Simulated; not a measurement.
# CoPd3 (Pm-3m): reference runs, part 2 of 2

The steps go on from the part before.

**3. Single point, PBE, collinear spin, ferromagnetic start (atoms moved at random, drawn with an rms of 0.05 Å)**

input.yaml reads:

```yaml
crystal:
  lattice:
    - [3.85037485, 0.0, 0.0]
    - [0.0, 3.85037485, 0.0]
    - [0.0, 0.0, 3.85037485]
  atoms:
    - { symbol: Pd, position: [0.504827, 0.499543, -0.006823] }
    - { symbol: Pd, position: [0.500913, 0.001113, 0.499699] }
    - { symbol: Pd, position: [-0.003619, 0.501766, 0.494458] }
    - { symbol: Co, position: [-0.00313, 0.001182, 0.007051], spin: 2.0 }
hamiltonian:
  xc: pbe
  pseudopotentials: { kind: paw }
magnetization:
  spin_polarized: true
kpoints:
  mp_grid: { grid: [7, 7, 7] }
scf:
  occupations: { method: fermi_dirac, width: 0.05 }
output:
  forces: true
  stress: true
  eigenvalues: true
  write_density: true
  write_potential: true
  elf: true
  volumetric_format: npy
```

Potentials or basis: built-in PAW.

Launch:

```bash
dft run input.yaml --threads 2 --pin off --max-ram 5120MiB --backend cpu --events-out ev --progress --plain --runs-dir out
```

Output:

```text
Warning: RAYON_NUM_THREADS=2 ignored (pool sized by the plan → 2); use --threads N
Engine: dft, x86_64-unknown-linux-gnu
Pseudopotentials: kind: paw
Pseudopotential: Pd, paw, valence charge 18, recommended cutoff 420 eV (normal), Pd.paw
Pseudopotential: Co, paw, valence charge 17, recommended cutoff 420 eV (normal), Co.paw
Functional definition: PBE
  parameter kappa = 0.804
  parameter beta = 0.06672455060314922
  exchange = pbe_x(kappa = kappa, mu = beta*pi^2/3)
  correlation = pbe_c(beta = beta)
Crystal: 4 atoms, lattice volume = 57.083 Å³
Basis set: ecut = 420 eV, 1141 PW (Γ), exchange–correlation on 54×54×54 points (8 copies of the dense FFT grid, shifted against one another)
Bands: 44, of which v1, the nominal top of the filled ones, is band 36 counted from 1 (35 counted from 0)
Symmetry: 1 space group operations
Space group: P1 (ITA 1), of the structure as read, at distance tolerance 3.9e-5 Å
Magnetic group: BNS 1.1 (UNI 1), of the structure as read, at distance tolerance 3.9e-5 Å
k-points: 172 of 343 (time reversal used)
Non-local potential: Pd, projectors of the file, l = 0: 2, l = 1: 2, l = 2: 2, l = 3: 1
Non-local potential: Co, projectors of the file, l = 0: 3, l = 1: 2, l = 2: 3, l = 3: 1
PAW form: soft (Blöchl's): semilocal exchange-correlation on the pseudo side does not see the compensation charge
PAW one-centre angular grid: Pd, 590 points (default); XC on 64 Gauss nodes
PAW one-centre angular grid: Co, 590 points (default); XC on 64 Gauss nodes
Initial density: superposition of atomic densities (chi_scale 0.1, normalization cell)
Starting moments: Σ|m| = 2 μB on 1 of 4 sites
Initial wavefunctions: pseudopotential atomic-orbital guess
Functional: x = pbe(κ = 0.804, μ = 0.2195149727645171), c = pbe(β = 0.06672455060314922)
SCF iter   1: F=—  HF=-26047.423120 eV  |F-HF|=—  |Δ(HF+E_count)|=         —  Δρ=1.45e-1 (↑9.07e-2 ↓1.45e-1)  dr2=3.95e1  dr2_m=8.43e-1  M=1.667 μB ∫|m|=1.735 μB  β_m=0.30  ethr=3.10e-3  ⟨swp⟩=6.1  Hψ=54127  notcnv=0
Mixer restart at iter 1: flushing history
preconditioner: auto → Kerker (q_TF=auto, 2.829 Å⁻¹)  [metal: Δε(μ)=0.030 eV  Ē_g=7.844 eV  σ=0.050 eV  W_gap=0.14  n_scr=26 (ndim 8)  ℏωp=30.7 eV  f_vac=0.000  D(μ)=5.93/eV (n_scr^D=80)]
spin=Collinear: Kerker preconditioning applied to the charge; magnetization (m = ρ↑ − ρ↓) channel mixes plain (no charge-response kernel on spin).
SCF iter   2: F=—  HF=-26045.699669 eV  |F-HF|=—  |Δ(HF+E_count)|=    1.72e0  Δρ=5.91e-2 (↑3.90e-2 ↓5.91e-2)  dr2=7.95e0  dr2_m=6.93e-2  M=2.201 μB ∫|m|=2.310 μB  β_m=0.38  ethr=3.10e-3  ⟨swp⟩=3.0  Hψ=34058  notcnv=0  defer=578
SCF iter   3: F=—  HF=-26044.593397 eV  |F-HF|=—  |Δ(HF+E_count)|=    1.11e0  Δρ=2.52e-2 (↑2.28e-2 ↓2.52e-2)  dr2=1.03e0  dr2_m=1.31e-1  M=2.590 μB ∫|m|=2.728 μB  β_m=0.47  ethr=3.10e-3  ⟨swp⟩=2.2  Hψ=26144  notcnv=0  defer=610
SCF iter   4: F=—  HF=-26044.482909 eV  |F-HF|=—  |Δ(HF+E_count)|=   1.10e-1  Δρ=2.65e-2 (↑1.43e-2 ↓2.65e-2)  dr2=1.85e-1  dr2_m=1.36e-1  M=2.870 μB ∫|m|=3.049 μB  β_m=0.67  ethr=1.45e-3  ⟨swp⟩=2.2  Hψ=18402  notcnv=0  defer=616
SCF iter   5: F=—  HF=-26044.513494 eV  |F-HF|=—  |Δ(HF+E_count)|=         —  Δρ=1.47e-2 (↑2.52e-3 ↓1.47e-2)  dr2=1.38e-1  dr2_m=2.14e-2  M=3.036 μB ∫|m|=3.283 μB  β_m=0.67  ethr=2.61e-4  ⟨swp⟩=2.0  Hψ=31792  notcnv=0  defer=612
Mixer restart at iter 5: flushing history
SCF iter   6: F=—  HF=-26044.535617 eV  |F-HF|=—  |Δ(HF+E_count)|=   2.21e-2  Δρ=7.12e-3 (↑7.12e-3 ↓4.17e-3)  dr2=2.25e-2  dr2_m=1.48e-3  M=3.018 μB ∫|m|=3.272 μB  β_m=0.60  ethr=1.94e-4  ⟨swp⟩=2.7  Hψ=30094  notcnv=0  defer=612
SCF iter   7: F=—  HF=-26044.522090 eV  |F-HF|=—  |Δ(HF+E_count)|=   1.35e-2  Δρ=4.46e-3 (↑9.21e-4 ↓4.46e-3)  dr2=1.75e-2  dr2_m=2.12e-3  M=3.033 μB ∫|m|=3.291 μB  β_m=0.63  ethr=3.16e-5  ⟨swp⟩=2.0  Hψ=32324  notcnv=0  defer=612
SCF iter   8: F=—  HF=-26044.520937 eV  |F-HF|=—  |Δ(HF+E_count)|=   1.15e-3  Δρ=1.17e-3 (↑5.63e-4 ↓1.17e-3)  dr2=5.33e-4  dr2_m=1.14e-4  M=3.024 μB ∫|m|=3.285 μB  β_m=0.82  ethr=2.47e-5  ⟨swp⟩=2.0  Hψ=19817  notcnv=0  defer=612
SCF iter   9: F=—  HF=-26044.521334 eV  |F-HF|=—  |Δ(HF+E_count)|=   3.97e-4  Δρ=7.99e-4 (↑5.58e-4 ↓7.99e-4)  dr2=3.81e-4  dr2_m=2.73e-5  M=3.023 μB ∫|m|=3.285 μB  β_m=0.84  ethr=7.51e-7  ⟨swp⟩=2.1  Hψ=24858  notcnv=0  defer=612
SCF iter  10: F=—  HF=-26044.521408 eV  |F-HF|=—  |Δ(HF+E_count)|=   7.39e-5  Δρ=2.30e-4 (↑1.49e-4 ↓2.30e-4)  dr2=1.64e-5  dr2_m=8.36e-6  M=3.023 μB ∫|m|=3.286 μB  β_m=0.92  ethr=5.37e-7  ⟨swp⟩=2.0  Hψ=27264  notcnv=0  defer=612
SCF iter  11: F=—  HF=-26044.521421 eV  |F-HF|=—  |Δ(HF+E_count)|=   1.35e-5  Δρ=1.50e-4 (↑2.46e-5 ↓1.50e-4)  dr2=4.84e-6  dr2_m=2.58e-6  M=3.022 μB ∫|m|=3.286 μB  β_m=0.96  ethr=2.31e-8  ⟨swp⟩=2.0  Hψ=27291  notcnv=0  defer=612
SCF iter  12: F=—  HF=-26044.521432 eV  |F-HF|=—  |Δ(HF+E_count)|=   1.04e-5  Δρ=5.10e-5 (↑2.60e-5 ↓5.10e-5)  dr2=1.42e-6  dr2_m=3.03e-7  M=3.022 μB ∫|m|=3.286 μB  β_m=0.98  ethr=6.81e-9  ⟨swp⟩=2.0  Hψ=27571  notcnv=0  defer=612
SCF iter  13: F=—  HF=-26044.521433 eV  |F-HF|=—  |Δ(HF+E_count)|=   1.73e-6  Δρ=1.70e-5 (↑5.86e-6 ↓1.70e-5)  dr2=2.07e-7  dr2_m=2.89e-8  M=3.022 μB ∫|m|=3.285 μB  β_m=0.99  ethr=1.99e-9  ⟨swp⟩=2.0  Hψ=27259  notcnv=0  defer=612
SCF iter  14: F=—  HF=-26044.521433 eV  |F-HF|=—  |Δ(HF+E_count)|=   9.47e-8  Δρ=5.15e-6 (↑3.39e-6 ↓5.15e-6)  dr2=3.00e-8  dr2_m=1.76e-9  M=3.022 μB ∫|m|=3.285 μB  β_m=0.91  ethr=2.92e-10  ⟨swp⟩=2.0  Hψ=26730  notcnv=0  defer=612
SCF iter  15: F=—  HF=-26044.521433 eV  |F-HF|=—  |Δ(HF+E_count)|=   5.57e-9  Δρ=1.45e-5 (↑3.25e-6 ↓1.45e-5)  dr2=1.67e-7  dr2_m=1.76e-8  M=3.022 μB ∫|m|=3.285 μB  β_m=0.86  ethr=4.23e-11  ⟨swp⟩=2.0  Hψ=24906  notcnv=0  defer=612
SCF iter  16: F=-26044.521433 eV  HF=-26044.521433 eV  |F-HF|=9.12e-9  |Δ(HF+E_count)|=   6.01e-9  Δρ=3.88e-6 (↑5.93e-7 ↓3.88e-6)  dr2=1.01e-8  dr2_m=1.50e-9  M=3.022 μB ∫|m|=3.285 μB  ethr=4.23e-11  ⟨swp⟩=11.1  Hψ=88092  notcnv=0
SCF 1 converged in 16 iterations: F = -26044.521433 eV  dr2 = 1.01e-8
SCF converged after 16 iterations
Magnetization: 3.0217 μB (37.0109 up, 33.9891 down)
Absolute magnetization: 3.2853 μB (∫|ρ↑−ρ↓|, with the PAW one-centre terms)
Spin contamination: 0.0775 ħ² per cell (⟨S²⟩ above its minimum at these occupations)
Per-site moments (μB) at R_I (Å): [(0.3528109095097163, 1.1121937776024535), (0.35334802545293353, 1.110291984419683), (0.3538152581235274, 1.1083667589215027), (2.079145860272262, 1.1083667589215027)]
Free energy (F): -26044.521433 eV
Harris-Foulkes:  -26044.521433 eV  (|F-HF|=9.12e-9)
Internal energy: -26044.472943 eV  (E = F + TS)
E sigma→0 (E₀):  -26044.497188 eV
Entropy (-TS):   -0.048491 eV (-12.123 meV/atom)
Fermi energy:    19.024799 eV
--- Per-component energies (eV) ---
  E_band       = -704.634942
  E_kinetic    = 1989.663064
  E_local      = -8325.959450  (includes V_loc(G=0)·N_el)
  E_nonlocal   = 1108.766185
  E_hartree    = 3419.804669
  E_xc         = -663.812594
  E_vxc        = -838.424543  (∫ρ·V_xc dr)
  E_paw        = -12766.879289  (= ΣΔE_a)
  E_vpaw       = -1478.287887  (= ΣTr[D̂ρ^β])
  E_aug_tail   = 0.000699  (compensation charges beyond the density's cutoff)
  E_ewald      = -10806.056226
  E_smearing   = -0.048491  (= −TS)
  E_closure    = 0.000000  (closes the sum)
  Σ components = -26044.521433   (vs F -26044.521433, Δ=0.00e0)
--- Forces (eV/Å), atoms counted from 1 ---
  atom   1  Pd    -0.25440875     0.04679343     0.20956040
  atom   2  Pd    -0.14254739    -0.02135000    -0.08816275
  atom   3  Pd     0.30400771    -0.01715551     0.06244060
  atom   4  Co     0.09295042    -0.00828801    -0.18384037
  max |Σ_I F_I| component: 2.13e-6 eV/Å
--- Stress (GPa, compression-positive) ---
        1.869745      -0.009787      -0.040935
       -0.009787       1.940947       0.010719
       -0.040940       0.010719       1.941018
  P = ⅓ Tr σ = 1.9172 GPa (19.172 kbar)
--- Band table (eV; the first three rows and the last of 344) ---
  k-point 0 ↑: bands = ["-77.3078", "-65.4936", "-65.4313", "-65.4299", "-40.5695", "-40.5693", "-40.5679", "-31.3462", "-31.3456", "-31.3451", "-31.1609", "-31.1606", "-31.1590", "-31.0370", "-31.0366", "-31.0363", "11.3958", "13.1240", "13.7545", "13.7565", "13.7969", "13.7982", "13.7996", "15.9284", "15.9292", "15.9349", "17.3093", "17.3136", "18.1874", "18.1916", "18.1931", "18.2819", "18.2881", "18.7143", "19.0489", "19.0496", "19.0506", "21.8103", "21.8139", "21.8196", "28.5904", "28.9156", "28.9244", "31.2083"]
  k-point 1 ↑: bands = ["-77.3078", "-65.4908", "-65.4329", "-65.4310", "-40.5695", "-40.5692", "-40.5678", "-31.3377", "-31.3370", "-31.3313", "-31.1644", "-31.1631", "-31.1583", "-31.0526", "-31.0434", "-31.0427", "11.6405", "13.2737", "13.8357", "13.8821", "13.9143", "13.9278", "13.9336", "15.8205", "16.0202", "16.0216", "17.2089", "17.3462", "17.8045", "17.8070", "18.0995", "18.1838", "18.2273", "18.5553", "18.5977", "18.6104", "19.0498", "20.7479", "22.6360", "22.6383", "28.5681", "28.9360", "30.0905", "31.0224"]
  k-point 2 ↑: bands = ["-77.3078", "-65.4835", "-65.4401", "-65.4311", "-40.5695", "-40.5691", "-40.5678", "-31.3161", "-31.3154", "-31.2914", "-31.1729", "-31.1705", "-31.1589", "-31.0968", "-31.0582", "-31.0573", "12.3309", "13.6587", "14.0179", "14.1205", "14.3067", "14.3109", "14.3494", "15.5189", "16.2865", "16.2901", "16.8352", "16.8546", "16.9603", "17.4399", "17.6394", "17.9406", "17.9526", "17.9923", "18.1794", "18.2734", "18.8265", "19.0509", "24.2740", "24.2751", "28.2474", "28.9985", "29.8775", "29.8792"]
  k-point 171 ↓: bands = ["-74.8892", "-65.1659", "-65.1455", "-65.1291", "-38.2040", "-38.2039", "-38.2035", "-31.0169", "-30.9466", "-30.9416", "-30.9129", "-30.8823", "-30.8287", "-30.8076", "-30.7611", "-30.7533", "13.6259", "14.2480", "14.6081", "14.9288", "15.0461", "15.2338", "15.5737", "15.9042", "16.0339", "16.2118", "16.7752", "17.1979", "17.2659", "17.6278", "17.8094", "18.1157", "18.7543", "18.8250", "19.0702", "19.2540", "19.2894", "19.5810", "24.9045", "25.0469", "26.5835", "26.8413", "30.8310", "31.4069"]
```

It took 81 s on 2 threads of Intel Xeon Platinum 8375C at 2.90GHz (Ice Lake), shared host; peak memory 0.85 GiB.

What came out:

| Item | Value |
| --- | --- |
| Free energy | -26044.5214 eV |
| Pressure | 1.9 GPa |
| Largest force | 0.333 eV/Å |
| Band gap on the k mesh | none (metal or under the smearing width) |
| Net moment | 3.02 μB per cell |
| Absolute moment | 3.29 μB per cell |
| Site moments | Pd +0.35; Co +2.08 μB |

Forces on the atoms (eV/Å):
```
Pd  -0.254  0.047  0.210
Pd  -0.143 -0.021 -0.088
Pd   0.304 -0.017  0.062
Co   0.093 -0.008 -0.184
```

Levels at points of the mesh, in eV from the Fermi level:
Spin up:
```csv
k point,band 34,band 35,band 36,band 37,band 38,band 39,band 40,band 41
"(0.00, 0.00, 0.00)",-0.31,0.02,0.02,0.03,2.79,2.79,2.79,9.57
```
Spin down:
```
           k point  band 30  band 31  band 32  band 33  band 34  band 35  band 36  band 37  band 38  band 39
(0.00, 0.00, 0.00)     0.35     0.36     0.36     0.36     0.37     0.81     0.81     0.81     2.82     2.82
```
